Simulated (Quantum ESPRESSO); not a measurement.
# BaS (Fm-3m) in Quantum ESPRESSO: a series of runs, part 3 of 3

Quantum ESPRESSO 7.5. The steps go on from the part before.

## (4) Single point, PBE

pw.in

```
&CONTROL
  calculation = 'scf'
  prefix = 'pwscf'
  outdir = './tmp'
  pseudo_dir = './pseudo'
  tprnfor = .true.
  tstress = .true.
  disk_io = 'nowf'
/
&SYSTEM
  ibrav = 0
  nat = 2
  ntyp = 2
  ecutwfc = 52
  nbnd = 14
  occupations = 'smearing'
  smearing = 'fd'
  degauss = 0.00367493
/
&ELECTRONS
  conv_thr = 4d-10
  electron_maxstep = 120
  mixing_beta = 0.5
/
ATOMIC_SPECIES
Ba   137.3270 Ba_ONCV_PBE-1.2.upf
S     32.0600 S_ONCV_PBE-1.2.upf
CELL_PARAMETERS angstrom
   0.0000000000    3.1937500000    3.1937500000
   3.1937500000    0.0000000000    3.1937500000
   3.1937500000    3.1937500000    0.0000000000
ATOMIC_POSITIONS crystal
Ba     0.0000000000    0.0000000000    0.0000000000
S      0.5000000000    0.5000000000    0.5000000000
K_POINTS automatic
2 2 2 0 0 0
```

Potentials or basis: SG15 PBE 1.2.

Launch:

```console
OMP_NUM_THREADS=1 mpirun -n 2 pw.x -in pw.in > pw.out
```

pw.out:

```text
This program is part of the open-source Quantum ESPRESSO suite
     for quantum simulation of materials; please cite
         "P. Giannozzi et al., J. Phys.:Condens. Matter 21 395502 (2009);
         "P. Giannozzi et al., J. Phys.:Condens. Matter 29 465901 (2017);
         "P. Giannozzi et al., J. Chem. Phys. 152 154105 (2020);
     in publications or presentations arising from this work. More details at

     Message from routine setup:
     using ibrav=0 with symmetry is DISCOURAGED, use correct ibrav instead

     Subspace diagonalization in iterative solution of the eigenvalue problem:
     a serial algorithm will be used

     --------------------
     sticks:   dense  smooth     PW     G-vecs:    dense   smooth      PW
     Min         519     519    150                11108    11108    1738
     Max         520     520    151                11111    11111    1741
     Sum        1039    1039    301                22219    22219    3479

     Using Slab Decomposition

     bravais-lattice index     =            0
     lattice parameter (alat)  =       8.5352  a.u.
     unit-cell volume          =     439.6725 (a.u.)^3
     number of atoms/cell      =            2
     number of atomic types    =            2
     number of electrons       =        16.00
     number of Kohn-Sham states=           14
     kinetic-energy cutoff     =      52.0000  Ry
     charge density cutoff     =     208.0000  Ry
     scf convergence threshold =      4.0E-10
     mixing beta               =       0.5000
     number of iterations used =            8  plain     mixing
     Exchange-correlation= PBE
                           (   1   4   3   4   0   0   0)

     celldm(1)=   8.535221  celldm(2)=   0.000000  celldm(3)=   0.000000
     celldm(4)=   0.000000  celldm(5)=   0.000000  celldm(6)=   0.000000

     crystal axes: (cart. coord. in units of alat)
               a(1) = (   0.000000   0.707107   0.707107 )
               a(2) = (   0.707107   0.000000   0.707107 )
               a(3) = (   0.707107   0.707107   0.000000 )

     reciprocal axes: (cart. coord. in units 2 pi/alat)
               b(1) = ( -0.707107  0.707107  0.707107 )
               b(2) = (  0.707107 -0.707107  0.707107 )
               b(3) = (  0.707107  0.707107 -0.707107 )

     PseudoPot. # 1 for Ba read from file:
     Ba_ONCV_PBE-1.2.upf
     Pseudo is Norm-conserving, Zval = 10.0
     Generated using ONCVPSP code by D. R. Hamann
     Using radial grid of  602 points,  8 beta functions with:
                l(1) =   0
                l(2) =   0
                l(3) =   1
                l(4) =   1
                l(5) =   2
                l(6) =   2
                l(7) =   3
                l(8) =   3

     PseudoPot. # 2 for S  read from file:
     S_ONCV_PBE-1.2.upf
     Pseudo is Norm-conserving, Zval =  6.0
     Generated using ONCVPSP code by D. R. Hamann
     Using radial grid of  602 points,  4 beta functions with:
                l(1) =   0
                l(2) =   0
                l(3) =   1
                l(4) =   1

     atomic species   valence    mass     pseudopotential
     Ba               10.00   137.32700     Ba( 1.00)
     S                 6.00    32.06000     S ( 1.00)

     48 Sym. Ops., with inversion, found

   Cartesian axes

     site n.     atom                  positions (alat units)
         1        Ba     tau(   1) = (   0.0000000   0.0000000   0.0000000  )
         2        S      tau(   2) = (   0.7071068   0.7071068   0.7071068  )

     number of k points=     3  Fermi-Dirac smearing, width (Ry)=  0.0037
                       cart. coord. in units 2pi/alat
        k(    1) = (   0.0000000   0.0000000   0.0000000), wk =   0.2500000
        k(    2) = (  -0.3535534  -0.3535534   0.3535534), wk =   1.0000000
        k(    3) = (  -0.7071068   0.0000000   0.0000000), wk =   0.7500000

     Dense  grid:    22219 G-vectors     FFT dimensions: (  40,  40,  40)

     Initial potential from superposition of free atoms

     starting charge      15.5979, renormalised to      16.0000
     Starting wfcs are random

     Self-consistent Calculation

     iteration #  1     ecut=    52.00 Ry     beta= 0.50
     Davidson diagonalization with overlap
     ethr =  1.00E-02,  avg # of iterations =  8.7

     total energy              =     -72.13812852 Ry
     estimated scf accuracy    <       0.22721996 Ry

     iteration #  2     ecut=    52.00 Ry     beta= 0.50
     Davidson diagonalization with overlap
     ethr =  1.42E-03,  avg # of iterations =  2.0

     total energy              =     -72.20356481 Ry
     estimated scf accuracy    <       0.01448809 Ry

     iteration #  3     ecut=    52.00 Ry     beta= 0.50
     Davidson diagonalization with overlap
     ethr =  9.06E-05,  avg # of iterations =  7.0

     total energy              =     -72.20872309 Ry
     estimated scf accuracy    <       0.00227881 Ry

     iteration #  4     ecut=    52.00 Ry     beta= 0.50
     Davidson diagonalization with overlap
     ethr =  1.42E-05,  avg # of iterations =  5.3

     total energy              =     -72.20928871 Ry
     estimated scf accuracy    <       0.00017698 Ry

     iteration #  5     ecut=    52.00 Ry     beta= 0.50
     Davidson diagonalization with overlap
     ethr =  1.11E-06,  avg # of iterations =  7.3

     total energy              =     -72.20947818 Ry
     estimated scf accuracy    <       0.00002146 Ry

     iteration #  6     ecut=    52.00 Ry     beta= 0.50
     Davidson diagonalization with overlap
     ethr =  1.34E-07,  avg # of iterations =  2.7

     total energy              =     -72.20948006 Ry
     estimated scf accuracy    <       0.00000548 Ry

     iteration #  7     ecut=    52.00 Ry     beta= 0.50
     Davidson diagonalization with overlap
     ethr =  3.42E-08,  avg # of iterations =  2.3

     total energy              =     -72.20948230 Ry
     estimated scf accuracy    <       0.00000015 Ry

     iteration #  8     ecut=    52.00 Ry     beta= 0.50
     Davidson diagonalization with overlap
     ethr =  9.34E-10,  avg # of iterations =  5.7

     total energy              =     -72.20948272 Ry
     estimated scf accuracy    <          7.2E-09 Ry

     iteration #  9     ecut=    52.00 Ry     beta= 0.50
     Davidson diagonalization with overlap
     ethr =  4.49E-11,  avg # of iterations =  4.3

     total energy              =     -72.20948272 Ry
     estimated scf accuracy    <       0.00000002 Ry

     iteration # 10     ecut=    52.00 Ry     beta= 0.50
     Davidson diagonalization with overlap
     ethr =  4.49E-11,  avg # of iterations =  2.3

     End of self-consistent calculation

          k = 0.0000 0.0000 0.0000 (  2733 PWs)   bands (ev):

   -20.2438  -5.3048  -5.3048  -5.3048  -4.3432   5.9148   5.9148   5.9148
     9.5173   9.7348   9.7348   9.7348  10.6680  10.6680

          k =-0.3536-0.3536 0.3536 (  2788 PWs)   bands (ev):

   -20.1995  -6.3892  -5.3431  -5.3431  -3.1537   4.0139   4.8748   4.8748
    11.3732  11.4470  12.1537  12.1537  13.6481  13.6482

          k =-0.7071 0.0000 0.0000 (  2778 PWs)   bands (ev):

   -20.1864  -5.7831  -5.4939  -5.4939  -4.2504   5.4386   5.8000   5.8000
     7.9922  11.8029  11.9042  13.3190  13.3192  13.5288

     the Fermi energy is     6.9586 ev

!    total energy              =     -72.20948273 Ry
     estimated scf accuracy    <          4.9E-11 Ry
     smearing contrib. (-TS)   =      -0.00000000 Ry
     internal energy E=F+TS    =     -72.20948273 Ry

     The total energy is F=E-TS. E is the sum of the following terms:
     one-electron contribution =      -7.28166509 Ry
     hartree contribution      =       9.60344942 Ry
     xc contribution           =     -12.03995862 Ry
     ewald contribution        =     -62.49130843 Ry

     convergence has been achieved in  10 iterations

     Forces acting on atoms (cartesian axes, Ry/au):

     atom    1 type  1   force =    -0.00000000    0.00000000   -0.00000000
     atom    2 type  2   force =     0.00000000   -0.00000000    0.00000000

     Total force =     0.000000     Total SCF correction =     0.000000

     Computing stress (Cartesian axis) and pressure

          total   stress  (Ry/bohr**3)                   (kbar)     P=       18.11
   0.00012313  -0.00000000  -0.00000000           18.11       -0.00       -0.00
  -0.00000000   0.00012313  -0.00000000           -0.00       18.11       -0.00
  -0.00000000  -0.00000000   0.00012313           -0.00       -0.00       18.11

=------------------------------------------------------------------------------=
   JOB DONE.
=------------------------------------------------------------------------------=
```

It took 1.9 s on 2 MPI ranks of Arm Neoverse V2, shared host; peak memory 0.1 GiB.

What came out:

```
Free energy            : -982.4601 eV
Pressure               : 1.8 GPa
Band gap on the k mesh : 2.08 eV, indirect (least direct gap 2.19 eV)
```

Caveat: the k mesh is coarse (spacing up to 0.85 Å⁻¹), so the values aren't converged; spin-orbit coupling is left out, which moves the levels of the heavy elements.

## (5) Single point, r2SCAN-X

pw.in: that of step 4 with these lines changed.

```diff
@@ -6,3 +6,2 @@
   tprnfor = .true.
-  tstress = .true.
   disk_io = 'nowf'
@@ -14,11 +13,17 @@
   ecutwfc = 52
-  nbnd = 14
-  occupations = 'smearing'
-  smearing = 'fd'
-  degauss = 0.00367493
+  nbnd = 12
+  input_dft = 'XC-005I-000I-000I-000I-497L-498L'
+  occupations = 'fixed'
+  nqx1 = 2
+  nqx2 = 2
+  nqx3 = 2
+  ecutfock = 104
+  exx_fraction = 0.05
+  nosym = .true.
 /
 &ELECTRONS
-  conv_thr = 4d-10
+  conv_thr = 1d-07
   electron_maxstep = 120
   mixing_beta = 0.5
+  adaptive_thr = .true.
 /
```

Potentials or basis: SG15 PBE 1.2.

Launch:

```console
OMP_NUM_THREADS=1 mpirun -n 2 pw.x -in pw.in > pw.out
```

pw.out:

```text
This program is part of the open-source Quantum ESPRESSO suite
     for quantum simulation of materials; please cite
         "P. Giannozzi et al., J. Phys.:Condens. Matter 21 395502 (2009);
         "P. Giannozzi et al., J. Phys.:Condens. Matter 29 465901 (2017);
         "P. Giannozzi et al., J. Chem. Phys. 152 154105 (2020);
     in publications or presentations arising from this work. More details at

     Message from routine matching_shortIDs:
     WARNING: an LDA/GGA functional has been found, but Libxc GGA/mGGA functionals already include the LDA/GGA terms.

     IMPORTANT: XC functional enforced from input :
     Exchange-correlation= XC-005I-000I-000I-000I-497L-498L
                           (   5   0   0   0   0 497 498)
     EXX-fraction              =        1.00
     Any further DFT definition will be discarded
     Please, verify this is what you really want

     EXX fraction changed:   0.05

     Subspace diagonalization in iterative solution of the eigenvalue problem:
     a serial algorithm will be used

     EXX: q-point mesh:     2    2    2
     EXX: setup a grid of 8 q-points centered on each k-point
[... 189 lines left out ...]
     Using ACE for calculation of exact exchange

     EXX grid:     7799 G-vectors     FFT dimensions: (  27,  27,  27)
     ACE projected onto    12 (nbndproj) and applied to    12 (nbnd) bands

     EXX: now go back to refine exchange calculation

     Self-consistent Calculation
[... 158 lines left out ...]
     iteration #  1     ecut=    52.00 Ry     beta= 0.50
     Davidson diagonalization with overlap
     ethr =  1.04E-05,  avg # of iterations =  2.0

     Threshold (ethr) on eigenvalues was too large:
     Diagonalizing with lowered threshold

     Davidson diagonalization with overlap
     ethr =  8.47E-07,  avg # of iterations =  3.9

     total energy              =     -72.27635436 Ry
     estimated scf accuracy    <       0.00014430 Ry
[... 136 lines left out ...]
     Using ACE for calculation of exact exchange
     ACE projected onto    12 (nbndproj) and applied to    12 (nbnd) bands

!!   total energy              =     -72.27638380 Ry
     Harris-Foulkes estimate   =     -72.27638380 Ry
     est. exchange err (dexx)  =          2.2E-09 Ry
     - averaged Fock potential =       1.10195610 Ry
     + Fock energy (ACE)       =      -0.55098143 Ry

     EXX self-consistency reached

     Forces acting on atoms (cartesian axes, Ry/au):

     atom    1 type  1   force =    -0.00000207    0.00000354    0.00000098
     atom    2 type  2   force =     0.00000207   -0.00000354   -0.00000098

     Total force =     0.000006     Total SCF correction =     0.000004
     SCF correction compared to forces is large: reduce conv_thr to get better values

=------------------------------------------------------------------------------=
   JOB DONE.
=------------------------------------------------------------------------------=
```

Run time: 24 s. Hardware: 2 MPI ranks of Arm Neoverse V2, shared host; peak memory 0.14 GiB.

What came out:

```yaml
Free_energy: -983.3703 eV
Band_gap_on_the_k_mesh: 2.72 eV, indirect (least direct gap 2.84 eV)
```

Levels at points of the mesh, in eV from the valence-band top:
```csv
k point,band 5,band 6,band 7,band 8,band 9,band 10,band 11,band 12
"(0.00, 0.00, 0.00)",-10.97,0.00,0.00,0.00,4.39,4.59,4.59,4.59
"(0.00, 0.00, -0.50)",-9.61,-1.93,-1.06,-1.06,6.24,6.34,7.15,7.15
"(0.00, -0.50, 0.00)",-9.61,-1.93,-1.06,-1.06,6.24,6.34,7.15,7.15
"(0.00, -0.50, -0.50)",-10.88,-0.51,-0.12,-0.12,2.72,6.85,6.96,8.35
"(-0.50, 0.00, 0.00)",-9.61,-1.93,-1.06,-1.06,6.24,6.34,7.15,7.15
"(-0.50, 0.00, -0.50)",-10.88,-0.51,-0.12,-0.12,2.72,6.85,6.96,8.35
"(-0.50, -0.50, 0.00)",-10.88,-0.51,-0.12,-0.12,2.72,6.85,6.96,8.35
"(-0.50, -0.50, -0.50)",-9.61,-1.93,-1.06,-1.06,6.24,6.34,7.15,7.15
```

Caveat: the k mesh is coarse (spacing up to 0.85 Å⁻¹), so the values aren't converged; the mesh is coarse for exact exchange, which widens gaps; the potentials were made for another functional, which shifts forces and pressure; this program's forces and stress for hybrids aren't reliable and aren't listed; spin-orbit coupling is left out, which moves the levels of the heavy elements. A k mesh can miss the band edges.

## (6) The runs side by side

| level | k mesh | smearing | SCF threshold | q mesh for exact exchange | cutoff for exact exchange | share of exact exchange | symmetry | mesh quality | gap on the mesh (eV) | pressure (GPa) |
| --- | --- | --- | --- | --- | --- | --- | --- | --- | --- | --- |
| PBE | 6 × 6 × 6 | fermi-dirac 0.05 eV | 4e-10 Ry | - | - | - | - | not flagged | 2.21 | 0.8 |
| HSE06 | 6 × 6 × 6 | fixed | 1e-07 Ry | 6 × 6 × 6 | 1414.99 eV | - | - | not flagged | 3.14 | - |
| PBE | 2 × 2 × 2 | fermi-dirac 0.05 eV | 4e-10 Ry | - | - | - | - | coarse | 2.08 | 1.8 |
| r2SCAN-X | 2 × 2 × 2 | fixed | 1e-07 Ry | 2 × 2 × 2 | 1414.99 eV | 0.05 | off | coarse | 2.72 | - |

Alike in all rows: task single point; potentials or basis SG15 PBE 1.2; no spin polarisation; cell as given; cutoff (eV) 707.

Caveats: some runs use coarse meshes; spin-orbit coupling is left out, which moves the levels of the heavy elements; the potentials were made for another functional, which shifts forces and pressure (some runs); this program's forces and stress for hybrids aren't reliable and aren't listed (some runs); this program's screened-hybrid energies shift by up to tenths of an eV an atom with the place of the atoms on the grid, so energies and fits aren't listed and levels may be off by 0.1 eV (some runs); the mesh is coarse for exact exchange, which widens gaps (some runs).

Total energies depend on the potentials used, so only differences within one code and one set of settings carry meaning.

## (7) How close it comes

Step 2. Measured gap of BaS: 3.806 eV (indirect; 2 K; a printed reference work, monograph, original work of 1988). This calculation gives 2.21 eV (-1.59 eV). Spin-orbit coupling on Ba is left out. The value is that of PBE on a finite k mesh, which can miss the band edges, without temperature or zero-point motion. Semilocal functionals fall short of measured gaps as a rule.

Step 3. Measured gap of BaS: 3.806 eV (indirect; 2 K; a printed reference work, monograph, original work of 1988). This calculation gives 3.14 eV (-0.67 eV). Spin-orbit coupling on Ba is left out. The value is that of HSE06 on a finite k mesh, which can miss the band edges, without temperature or zero-point motion.
